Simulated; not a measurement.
# Ga2O3 (C2/m): La in place of Ga

What happens around La in place of Ga in Ga2O3 (C2/m)? The defect sits in a supercell of 40 host atoms, whose cell is held.

Program: an electronic-structure code. Level of theory: DFT PBEsol, scalar-relativistic, plane waves, PAW. These are calculated values, not measurements.

3 further runs of the same task are left out: 3 set aside as unsound or not needed.

## Step 1: The structure to begin with

The cell holds 40 atoms (Ga15LaO24): a = 7.541 Å, b = 7.654 Å, c = 8.421 Å, α = 72.48°, β = 75.38°, γ = 67.31°.

The coordinates of this cell stand in the input of its own run.

The host was relaxed before at PBEsol: a = 12.277 Å, b = 3.047 Å, c = 5.811 Å, α = 90.00°, β = 103.71°, γ = 90.00° (conventional cell), 10.560 Å³/atom.

Places, in fractions of the supercell: La in place of Ga at (0.651, 0.666, 0.663). The start keeps the symmetry of the ideal site.

## Step 2: Band edges of the host over the zone

Input file input.yaml:

```yaml
crystal:
  lattice:
    - [6.1387136056, -1.5236597458, 0.0036362686]
    - [6.1387136056, 1.5236597458, 0.0036362686]
    - [-1.3804413936, 0.0, 5.6441528134]
  atoms:
    - { symbol: Ga, position: [0.3412681378, 0.3412681378, 0.6854239181] }
    - { symbol: Ga, position: [0.6587318622, 0.6587318622, 0.3145760819] }
    - { symbol: Ga, position: [0.9094817609, 0.9094817609, 0.2046052577] }
    - { symbol: Ga, position: [0.0905182391, 0.0905182391, 0.7953947423] }
    - { symbol: O, position: [0.5037661201, 0.5037661201, 0.7440673647] }
    - { symbol: O, position: [0.4962338799, 0.4962338799, 0.2559326353] }
    - { symbol: O, position: [0.826778932, 0.826778932, 0.4372302488] }
    - { symbol: O, position: [0.173221068, 0.173221068, 0.5627697512] }
    - { symbol: O, position: [0.1652737762, 0.1652737762, 0.1095892123] }
    - { symbol: O, position: [0.8347262238, 0.8347262238, 0.8904107877] }
basis:
  ecutwfc: 420
  xc_grid: 2
kpoints:
  mp_grid: { grid: [8, 8, 4] }
  band_path: { path: [VBM, CBM], npoints: 2 }
hamiltonian:
  xc: pbesol
scf:
  occupations: { method: gaussian, width: 0.02 }
output:
  forces: true
  stress: true
  eigenvalues: true
```

Command:

```sh
$ dft run input.yaml --threads 8 --pin off --max-ram 16384MiB --backend cpu --events-out ev --progress --plain --runs-dir out
```

The program printed, shortened:

```text
Warning: RAYON_NUM_THREADS=8 ignored (pool sized by the plan → 8); use --threads N
[...]
Pseudopotentials: kind: paw
Pseudopotential: Ga, paw, valence charge 13, recommended cutoff 420 eV (normal), Ga.paw
Pseudopotential: O, paw, valence charge 6, recommended cutoff 420 eV (normal), O.paw
Functional definition: PBEsol
[...]
Crystal: 10 atoms, lattice volume = 105.598 Å³
Basis set: ecut = 420 eV, 2045 PW (Γ), FFT grids on a1−a2, a2, a3, exchange–correlation on 48×90×80 points (8 copies of the dense FFT grid, shifted against one another)
Bands: 54, of which v1, the nominal top of the filled ones, is band 44 counted from 1 (43 counted from 0)
Symmetry: 4 space group operations
Space group: C2/m (ITA 12), of the structure as read, at distance tolerance 4.7e-5 Å
k-points: 78 of 256
[...]
SCF iter   1: F=—  HF=-18341.890346 eV  |F-HF|=—  |Δ(HF+E_count)|=         —  Δρ=1.64e-2  dr2=2.19e-1  ethr=1.77e-3  ⟨swp⟩=6.1  Hψ=15591  notcnv=0  defer=8
[...]
SCF iter   7: F=-18341.827209 eV  HF=-18341.827209 eV  |F-HF|=3.18e-8  |Δ(HF+E_count)|=   4.50e-8  Δρ=4.90e-6  dr2=2.03e-8  ethr=1.14e-10  ⟨swp⟩=9.4  Hψ=18331  notcnv=0
[...]
NSCF: frozen V_eff on 68 k-points
NSCF: frozen V_eff on 68 k-points
NSCF: frozen V_eff on 68 k-points
NSCF: frozen V_eff on 68 k-points
NSCF: frozen V_eff on 68 k-points
NSCF: frozen V_eff on 53 k-points
NSCF: frozen V_eff on 5 k-points
NSCF: frozen V_eff on 27 k-points
NSCF: frozen V_eff on 13 k-points
NSCF: frozen V_eff on 12 k-points
NSCF: frozen V_eff on 18 k-points
NSCF: frozen V_eff on 20 k-points
NSCF: frozen V_eff on 4 k-points
NSCF: frozen V_eff on 7 k-points
NSCF: frozen V_eff on 6 k-points
NSCF: frozen V_eff on 3 k-points
SCF converged after 7 iterations
Free energy (F): -18341.827209 eV
[...]
E sigma→0 (E₀):  -18341.827209 eV
Fermi energy:    9.047440 eV
[...]
--- Forces (eV/Å), atoms counted from 1 ---
  atom   1  Ga    -0.00226271     0.00000000     0.00386493
  atom   2  Ga     0.00226271     0.00000000    -0.00386493
  atom   3  Ga     0.00231437     0.00000000     0.00236335
  atom   4  Ga    -0.00231437     0.00000000    -0.00236335
  atom   5  O     -0.00054137    -0.00000000     0.00048163
  atom   6  O      0.00054137     0.00000000    -0.00048163
  atom   7  O     -0.00200066    -0.00000000    -0.00112861
  atom   8  O      0.00200066     0.00000000     0.00112861
[...]
--- Stress (GPa, compression-positive) ---
       -0.010717       0.000000      -0.015861
        0.000000      -0.018128      -0.000000
       -0.015861      -0.000000       0.001070
  P = ⅓ Tr σ = -0.0093 GPa (-0.093 kbar)
--- Band table (eV; the first three rows and the last of 78) ---
[...]
```

Run time: 10 s. Hardware: 8 threads of Arm Neoverse V2, shared host; peak memory 0.76 GiB.

This gives: volume 10.560 Å³/atom, pressure -0.01 GPa, gap on the mesh 2.23 eV.

The search over the zone gives a gap of 2.22 eV.

## Step 3: The perfect crystal in the supercell of 40 atoms

Input file input.yaml:

```yaml
crystal:
  lattice:
    - [-4.758272212, -1.5236597458, -5.647789082]
    - [-6.1387136056, 4.5709792375, -0.0036362686]
    - [1.3804413936, 6.0946389833, -5.6441528134]
  atoms:
    - { symbol: Ga, position: [0.6513369376, 0.6661267869, 0.6632391443] }
    - { symbol: Ga, position: [0.9013369376, 0.4161267869, 0.4132391443] }
    - { symbol: Ga, position: [0.1513369376, 0.1661267869, 0.1632391443] }
    - { symbol: Ga, position: [0.4013369376, 0.9161267869, 0.9132391443] }
    - { symbol: Ga, position: [0.5986630624, 0.0838732131, 0.0867608557] }
    - { symbol: Ga, position: [0.8486630624, 0.8338732131, 0.8367608557] }
    - { symbol: Ga, position: [0.0986630624, 0.5838732131, 0.5867608557] }
    - { symbol: Ga, position: [0.3486630624, 0.3338732131, 0.3367608557] }
    - { symbol: Ga, position: [0.4655860505, 0.7154504276, 0.3298086919] }
    - { symbol: Ga, position: [0.7155860505, 0.4654504276, 0.0798086919] }
    - { symbol: Ga, position: [0.9655860505, 0.2154504276, 0.8298086919] }
    - { symbol: Ga, position: [0.2155860505, 0.9654504276, 0.5798086919] }
    - { symbol: Ga, position: [0.7844139495, 0.0345495724, 0.4201913081] }
    - { symbol: Ga, position: [0.0344139495, 0.7845495724, 0.1701913081] }
    - { symbol: Ga, position: [0.2844139495, 0.5345495724, 0.9201913081] }
    - { symbol: Ga, position: [0.5344139495, 0.2845495724, 0.6701913081] }
    - { symbol: O, position: [0.5001417276, 0.4923260322, 0.7557909077] }
    - { symbol: O, position: [0.7501417276, 0.2423260322, 0.5057909077] }
    - { symbol: O, position: [0.0001417276, 0.9923260322, 0.2557909077] }
    - { symbol: O, position: [0.2501417276, 0.7423260322, 0.0057909077] }
    - { symbol: O, position: [0.7498582724, 0.2576739678, 0.9942090923] }
    - { symbol: O, position: [0.9998582724, 0.0076739678, 0.7442090923] }
    - { symbol: O, position: [0.2498582724, 0.7576739678, 0.4942090923] }
    - { symbol: O, position: [0.4998582724, 0.5076739678, 0.2442090923] }
    - { symbol: O, position: [0.4113006766, 0.9351414593, 0.1514690746] }
    - { symbol: O, position: [0.6613006766, 0.6851414593, 0.9014690746] }
    - { symbol: O, position: [0.9113006766, 0.4351414593, 0.6514690746] }
    - { symbol: O, position: [0.1613006766, 0.1851414593, 0.4014690746] }
    - { symbol: O, position: [0.8386993234, 0.8148585407, 0.5985309254] }
    - { symbol: O, position: [0.0886993234, 0.5648585407, 0.3485309254] }
    - { symbol: O, position: [0.3386993234, 0.3148585407, 0.0985309254] }
    - { symbol: O, position: [0.5886993234, 0.0648585407, 0.8485309254] }
    - { symbol: O, position: [0.0712500617, 0.5982023859, 0.819160726] }
    - { symbol: O, position: [0.3212500617, 0.3482023859, 0.569160726] }
    - { symbol: O, position: [0.5712500617, 0.0982023859, 0.319160726] }
    - { symbol: O, position: [0.8212500617, 0.8482023859, 0.069160726] }
    - { symbol: O, position: [0.1787499383, 0.1517976141, 0.930839274] }
    - { symbol: O, position: [0.4287499383, 0.9017976141, 0.680839274] }
    - { symbol: O, position: [0.6787499383, 0.6517976141, 0.430839274] }
    - { symbol: O, position: [0.9287499383, 0.4017976141, 0.180839274] }
basis:
  ecutwfc: 420
  xc_grid: 2
kpoints:
  mp_grid: { grid: [2, 2, 2], shift: [0.5, 0.5, 0.5] }
hamiltonian:
  xc: pbesol
scf:
  occupations: { method: gaussian, width: 0.02 }
output:
  forces: true
  stress: true
  eigenvalues: true
  write_density: true
  write_potential: true
  elf: true
  volumetric_format: npy
```

Command:

```sh
$ dft run input.yaml --threads 8 --pin off --max-ram 16384MiB --backend cpu --events-out ev --progress --plain --runs-dir out
```

The program printed, shortened:

```text
Warning: RAYON_NUM_THREADS=8 ignored (pool sized by the plan → 8); use --threads N
[...]
[... 4 set-up lines as earlier in the session ...]
[...]
Crystal: 40 atoms, lattice volume = 422.393 Å³
Basis set: ecut = 420 eV, 8239 PW (Γ), exchange–correlation on 108×108×120 points (8 copies of the dense FFT grid, shifted against one another)
Bands: 216, of which v1, the nominal top of the filled ones, is band 176 counted from 1 (175 counted from 0)
Symmetry: 8 space group operations
Space group: C2/m (ITA 12), of the structure as read, at distance tolerance 7.5e-5 Å
k-points: 4 of 8
[...]
SCF iter   1: F=—  HF=-73367.577170 eV  |F-HF|=—  |Δ(HF+E_count)|=         —  Δρ=1.64e-2  dr2=8.78e-1  ethr=1.77e-3  ⟨swp⟩=6.0  Hψ=3169  notcnv=0  defer=11
[...]
SCF iter   8: F=-73367.323042 eV  HF=-73367.323042 eV  |F-HF|=2.08e-8  |Δ(HF+E_count)|=   5.71e-8  Δρ=3.83e-6  dr2=5.13e-8  ethr=2.84e-11  ⟨swp⟩=14.0  Hψ=6509  notcnv=0
[...]
SCF converged after 8 iterations
Free energy (F): -73367.323042 eV
[...]
E sigma→0 (E₀):  -73367.323042 eV
Fermi energy:    9.480025 eV
[...]
--- Forces (eV/Å), atoms counted from 1 ---
  atom   1  Ga    -0.00204193    -0.00004458     0.00430663
  atom   2  Ga    -0.00204193    -0.00004458     0.00430663
  atom   3  Ga    -0.00204193    -0.00004458     0.00430663
  atom   4  Ga    -0.00204193    -0.00004458     0.00430663
  atom   5  Ga     0.00204193     0.00004458    -0.00430663
  atom   6  Ga     0.00204193     0.00004458    -0.00430663
  atom   7  Ga     0.00204193     0.00004458    -0.00430663
  atom   8  Ga     0.00204193     0.00004458    -0.00430663
[...]
--- Stress (GPa, compression-positive) ---
       -0.001317       0.009690      -0.022740
        0.009690      -0.003110      -0.001609
       -0.022740      -0.001609       0.013037
  P = ⅓ Tr σ = 0.0029 GPa (0.029 kbar)
--- Band table (eV) ---
[...]
```

Wall time 5.8 s (8 threads of Arm Neoverse V2, shared host); peak memory 1.9 GiB.

This gives: volume 10.560 Å³/atom, pressure 0.00 GPa, mesh gap 3.17 eV.

## Step 4: Charge 0, atoms relaxed

input.yaml: that of step 3 with these lines changed.

```diff
@@ -6,3 +6,3 @@
   atoms:
-    - { symbol: Ga, position: [0.6513369376, 0.6661267869, 0.6632391443] }
+    - { symbol: La, position: [0.6513369376, 0.6661267869, 0.6632391443] }
     - { symbol: Ga, position: [0.9013369376, 0.4161267869, 0.4132391443] }
@@ -46,2 +46,18 @@
     - { symbol: O, position: [0.9287499383, 0.4017976141, 0.180839274] }
+  host:
+    lattice:
+      - [6.1387136056, -1.5236597458, 0.0036362686]
+      - [6.1387136056, 1.5236597458, 0.0036362686]
+      - [-1.3804413936, 0.0, 5.6441528134]
+    atoms:
+      - { symbol: Ga, position: [0.3412681378, 0.3412681378, 0.6854239181] }
+      - { symbol: Ga, position: [0.6587318622, 0.6587318622, 0.3145760819] }
+      - { symbol: Ga, position: [0.9094817609, 0.9094817609, 0.2046052577] }
+      - { symbol: Ga, position: [0.0905182391, 0.0905182391, 0.7953947423] }
+      - { symbol: O, position: [0.5037661201, 0.5037661201, 0.7440673647] }
+      - { symbol: O, position: [0.4962338799, 0.4962338799, 0.2559326353] }
+      - { symbol: O, position: [0.826778932, 0.826778932, 0.4372302488] }
+      - { symbol: O, position: [0.173221068, 0.173221068, 0.5627697512] }
+      - { symbol: O, position: [0.1652737762, 0.1652737762, 0.1095892123] }
+      - { symbol: O, position: [0.8347262238, 0.8347262238, 0.8904107877] }
 basis:
@@ -57,7 +73,8 @@
   forces: true
-  stress: true
+  stress: false
   eigenvalues: true
-  write_density: true
-  write_potential: true
-  elf: true
-  volumetric_format: npy
+  charged_corrections: { defect_position: [0.65133694, 0.66612679, 0.66323914] }
+relax:
+  adjacent_minimum: "off"
+  f_tol: 0.03
+  max_steps: 40
```

Command:

```sh
$ dft run input.yaml --threads 8 --pin off --max-ram 16384MiB --backend cpu --events-out ev --progress --plain --runs-dir out
```

The program printed, shortened:

```text
Warning: RAYON_NUM_THREADS=8 ignored (pool sized by the plan → 8); use --threads N
[...]
[... 1 set-up line as earlier in the session ...]
Pseudopotential: La, paw, valence charge 11, recommended cutoff 420 eV (normal), La.paw
[... 3 set-up lines as earlier in the session ...]
[...]
Crystal: 40 atoms, lattice volume = 422.393 Å³
Basis set: ecut = 420 eV, 8239 PW (Γ), exchange–correlation on 108×108×120 points (8 copies of the dense FFT grid, shifted against one another)
Bands: 215, of which v1, the nominal top of the filled ones, is band 175 counted from 1 (174 counted from 0)
Symmetry: 1 space group operations
Space group: P1 (ITA 1), of the structure as read, at distance tolerance 7.5e-5 Å
k-points: 4 of 8 (time reversal used)
[...]
relax step   5: F+E_penalty+E_count = -75787.37134942 eV  Δ(F+E_penalty+E_count) = -9.781e-2 eV  max|allowed force component| = 6.616e-2 eV/Å  Δτ_max = 0.0569 Å  (6 SCF iters, dr2 threshold 1.22e-5 eV, accepted)
[...]
relax step   6: F+E_penalty+E_count = -75787.37512414 eV  Δ(F+E_penalty+E_count) = -3.775e-3 eV  max|allowed force component| = 2.264e-2 eV/Å  Δτ_max = 0.0207 Å  (7 SCF iters, accepted)
SCF converged after 7 iterations
Free energy (F): -75787.375124 eV
[...]
E sigma→0 (E₀):  -75787.375124 eV
Fermi energy:    10.262477 eV
[...]
--- Forces (eV/Å), atoms counted from 1 ---
  atom   1  La    -0.02264639     0.00486953    -0.01927317
  atom   2  Ga     0.01100937     0.00566871    -0.00206535
  atom   3  Ga    -0.00653563    -0.00295210     0.00848579
  atom   4  Ga    -0.00625561    -0.00266990     0.00115903
  atom   5  Ga    -0.01904850    -0.00000100     0.01435252
  atom   6  Ga     0.00311305    -0.00374258     0.00999019
  atom   7  Ga     0.00031314     0.00710149     0.00399627
  atom   8  Ga     0.00624442    -0.00282596    -0.00338867
[...]
--- Band table (eV) ---
```

## Step 5: More of the same log: La_Ga, charge +0, atoms relaxed at the host's cell

Output, continued, shortened:

```text
[...]
--- Relaxed structure (6 steps of the walk, 6 accepted, 0 SCFs on fresh bases) ---
  F+E_penalty+E_count = -75787.37512414 eV   max|allowed force component| = 2.264e-2 eV/Å
  atoms:
    - { symbol: La, position: [0.6186248001664609, 0.6783924064978406, 0.645143583314064] }
    - { symbol: Ga, position: [0.9118440220291374, 0.4122047618577845, 0.4061803879312277] }
    - { symbol: Ga, position: [0.15426735230666794, 0.16178250124649518, 0.16529299071069709] }
    - { symbol: Ga, position: [0.39399645940789585, 0.9191026580248103, 0.9236265172946088] }
    - { symbol: Ga, position: [0.6030142283553661, 0.08444802331677348, 0.08780609080496493] }
    - { symbol: Ga, position: [0.8467412293211587, 0.8341471475246993, 0.8407712781963044] }
    - { symbol: Ga, position: [0.10415183325434663, 0.5858735681075703, 0.5863654209790707] }
[...]
    - { symbol: O, position: [0.09533459499243585, 0.5664879622794248, 0.34674855737736043] }
    - { symbol: O, position: [0.3410977864275234, 0.3059157965917644, 0.10950822694033521] }
    - { symbol: O, position: [0.5910040771282595, 0.05603359031877153, 0.8551217167570707] }
    - { symbol: O, position: [0.06010174614016661, 0.5944989135186192, 0.8234634547369243] }
    - { symbol: O, position: [0.32303159753754085, 0.3572205824968386, 0.55949677954122] }
    - { symbol: O, position: [0.5772070112330625, 0.08873608551638218, 0.3249836303844602] }
    - { symbol: O, position: [0.8256681637621167, 0.8571436437169571, 0.06671878650793789] }
    - { symbol: O, position: [0.17738741286307136, 0.15876706532086826, 0.9349436929663038] }
    - { symbol: O, position: [0.39148754690273396, 0.9662773938671059, 0.686476820654836] }
    - { symbol: O, position: [0.7022863523283684, 0.6519079457739532, 0.37424783973431913] }
    - { symbol: O, position: [0.9380397140598964, 0.3972509769536158, 0.1753345293268117] }
```

It took 56 s on 8 threads of Arm Neoverse V2, shared host; peak memory 2 GiB.

Relaxation path:

```csv
step,energy from step 1 (eV/cell),largest force component (eV/Å)
1,0.0000,9.2354
2,-5.7757,2.9139
3,-7.0402,0.4609
4,-7.1533,0.4419
5,-7.2511,0.0662
6,-7.2549,0.0226
```

Step 1 is the start.

The largest move, 0.47 Å, is shared by several atoms, O38 among them.

Result: free energy -75787.375 eV, gap on the mesh 3.23 eV.

## Step 6: How the shell moved

| state | neighbours of the first change (round the atom where it ends) | largest move from the ideal sites (Å) | cell moment (μB) | gap on the mesh (eV) |
| --- | --- | --- | --- | --- |
| ideal sites | 1 O at 1.94, 2 O at 1.95, 1 O at 2.02, 2 O at 2.08 Å |  | 0.00 |  |
| charge 0 | 1 O at 2.23, 1 O at 2.26, 1 O at 2.27, 1 O at 2.42, 2 O at 2.43 Å | 0.48 | 0.00 | 3.23 |

## Step 7: Outcome

```
                 quantity     value
formation energy, neutral  -1.98 eV
    largest move, neutral    0.48 Å
```

In words: With atoms taken from and given to the elements' standard states, the neutral defect gains 1.98 eV; that is one limit of the chemical potentials, and it holds no correction for gases. A gain means that this limit lies outside the range in which the host is stable, or that the atom binds strongly. In the neutral cell the 6 nearest neighbours move out by 0.34 Å on average. A cell of 40 atoms is small: the defect feels its images, and no test of size was made. Spin–orbit coupling is left out.
